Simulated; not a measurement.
How far is PAW off for TlI?

```
Tl I
1.0
     4.19800    0.00000    0.00000
     0.00000    4.19800    0.00000
     0.00000    0.00000    4.19800
Tl I
1 1
Direct
  0.00000 0.00000 0.00000
  0.50000 0.50000 0.50000
```

Atom numbers follow the list: Tl1, I2.

Conventional cell: a = 4.198 Å, b = 4.198 Å, c = 4.198 Å, α = 90.00°, β = 90.00°, γ = 90.00°. Tl (atom 1) is surrounded by 8 I at 3.64 Å. I (atom 2) has 8 Tl at 3.64 Å as nearest neighbours.

The cell is COD entry 9008795, as deposited and not checked against the literature; nothing was relaxed.

Spin–orbit coupling is left out, though it moves levels of the heavy atoms by tenths of an eV or more.

Levels of theory: DFT, PBE, PAW with the program's default frozen-core files, scalar-relativistic; DFT, PBE, all-electron LAPW, scalar-relativistic.

For PAW: a Γ-centred 6×6×6 k mesh, Fermi–Dirac smearing of 0.03 eV, cutoff 420 eV, no spin polarisation. LAPW targets a basis error of 0.5 meV/atom. The runs share mesh, smearing and spin set-up. Plane-wave (PAW) pressures include the program's estimate of the Pulay term.

Stress and pressure are positive in compression.

Levels count from the top of the valence band.

PAW results:

```json
{"quantity": "pressure (GPa)", "PAW": "1.21"}
{"quantity": "band gap (eV)", "PAW": "1.617"}
{"quantity": "highest filled level at X (eV)", "PAW": "-0.076"}
{"quantity": "lowest empty level at X (eV)", "PAW": "1.896"}
{"quantity": "highest filled level at Γ (eV)", "PAW": "-1.003"}
{"quantity": "lowest empty level at Γ (eV)", "PAW": "5.776"}
{"quantity": "highest filled level at M (eV)", "PAW": "-0.242"}
{"quantity": "lowest empty level at M (eV)", "PAW": "4.760"}
```

Task: What does LAPW (all electrons) give for the same quantities?

Result: 
```csv
quantity,LAPW
pressure (GPa),1.21
band gap (eV),1.617
highest filled level at X (eV),-0.076
lowest empty level at X (eV),1.896
highest filled level at Γ (eV),-1.003
lowest empty level at Γ (eV),5.775
highest filled level at M (eV),-0.242
lowest empty level at M (eV),4.760
```

Cost: of two timed runs behind this (inputs of 2 atoms), the shorter needed 13 s of wall time and the longer 26 s, on one thread of Arm Neoverse V1. Launch command: `dft run input.yaml --threads 1 --pin off --max-ram 2048MiB --backend cpu --events-out ev --progress --plain --runs-dir out`. The hosts were shared, so the times are rough. The program was a development build.
